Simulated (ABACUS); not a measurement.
The system is AlCu.

```
Cu Al
1.0
     4.05572    0.00000    0.00000
     2.01030    5.98666    0.00000
     2.02130    2.08932    5.61687
Cu Al
5 5
Cartesian
  2.0201 2.5200 3.1139
  6.0673 5.5560 2.5030
  4.0443 6.0539 4.0676
  4.0430 2.0221 1.5493
  0.0000 0.0000 0.0000
  2.0248 0.5375 1.3447
  6.0626 7.5385 4.2721
  2.0167 3.5442 0.8449
  6.0707 4.5318 4.7720
  4.0437 4.0380 2.8084
```

The cell comes from a database or a generator and needn't be the stable form of this composition.

| Quantity | Value |
| --- | --- |
| Program | ABACUS 3.10.1 |
| Task | single point |
| Functional | PBE |
| Potentials or basis | PseudoDojo NC SR 0.4.1 PBE standard |
| Cutoff | 1252 eV |
| Density cutoff | 5007 eV |
| Basis | plane waves |
| k mesh | 7 × 5 × 5 |
| Occupations | fermi-dirac, width 0.05 eV |
| Spin | no spin polarisation |

On this cell: pressure 3.9 GPa; largest force 0.063 eV/Å; band gap on the k mesh none (metal or under the smearing width).

The same run follows on a disturbed copy (atoms moved at random, drawn with an rms of 0.05 Å):

```xyz
10
Lattice="4.0557 0.0000 0.0000 2.0103 5.9867 0.0000 2.0213 2.0893 5.6169" Properties=species:S:1:pos:R:3 pbc="T T T"
Cu    1.9825    2.5112    3.1718
Cu    6.0539    5.5703    2.5100
Cu    4.0265    6.0644    4.0362
Cu    4.0464    2.0064    1.5459
Cu   -0.0396   -0.0161   -0.0206
Al    2.0342    0.5693    1.3328
Al    6.0302    7.5828    4.2766
Al    2.0398    3.5320    0.8582
Al    6.0491    4.5480    4.7515
Al    4.0859    4.0975    2.8061
```

Problem. What does the disturbed cell give?

Solution. The energy (extrapolated to zero smearing) moves by +8.6 meV/atom; pressure 4.2 GPa; largest force 0.907 eV/Å; band gap on the k mesh none (metal or under the smearing width).

Forces in eV/Å, atoms in the order of the input:
```
Cu   0.221  0.264 -0.571
Cu   0.243  0.075 -0.205
Cu  -0.094  0.206  0.421
Cu   0.042  0.368  0.084
Cu   0.202  0.090  0.405
Al  -0.286 -0.093 -0.062
Al   0.011 -0.173  0.028
Al  -0.066  0.028 -0.133
Al   0.162 -0.025  0.329
Al  -0.436 -0.739 -0.295
```

Stress tensor (GPa, compression positive):
```
 4.88  0.06 -0.13
 0.06  4.05 -0.07
-0.13 -0.07  3.55
```

Caveats: there are fewer bands than atomic start orbitals, so a level may be missed at k points of high symmetry.

Run times: of two timed runs behind this (PBE single point; inputs of 10 atoms), the shorter took 7.2 min of wall time and the longer 7.7 min, on 4 MPI ranks of Intel Xeon 6975P-C (Granite Rapids). Launch command: `OMP_NUM_THREADS=1 mpirun -np 4 abacus > log`. The hosts were shared with other jobs, which can slow a run.
